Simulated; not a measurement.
**ZnSe (Stilleite): the effect of functional**

Crystal: ZnSe (Stilleite).

```
Se Zn
1.0
     0.00000    2.87109    2.87109
     2.87109    0.00000    2.87109
     2.87109    2.87109    0.00000
Se Zn
1 1
Direct
  0.75000 0.75000 0.75000
  0.00000 0.00000 0.00000
```

The cell isn't the ideal one: volume scaled by 1.04.

Alike in all runs:

```yaml
Program: an electronic-structure code
Task: single point
Potentials_or_basis: all-electron LAPW, scalar-relativistic
Cutoff: 301 eV (chosen from the basis error)
Basis_error_allowed: 0.001 eV/atom
k_mesh: 8 × 8 × 8
Occupations: fermi-dirac, width 0.05 eV
Spin: no spin polarisation
```

| functional | gap on the mesh (eV) | pressure (GPa) |
| --- | --- | --- |
| LDA | 0.88 | -5.4 |
| PBEsol | ? | ? |
| r2SCAN | 1.71 | -2.4 |

**Question.** What does the run with functional PBEsol give?

**Answer.** gap on the mesh 1.02 eV; pressure -3.3 GPa.

Time and hardware: 3 timed runs behind this (inputs of 2 atoms) needed 24 to 29 s of wall time each, on one thread of Intel Xeon at 2.5 GHz (Skylake/Cascade Lake). The hosts were shared, so the times are rough. The program was a development build.
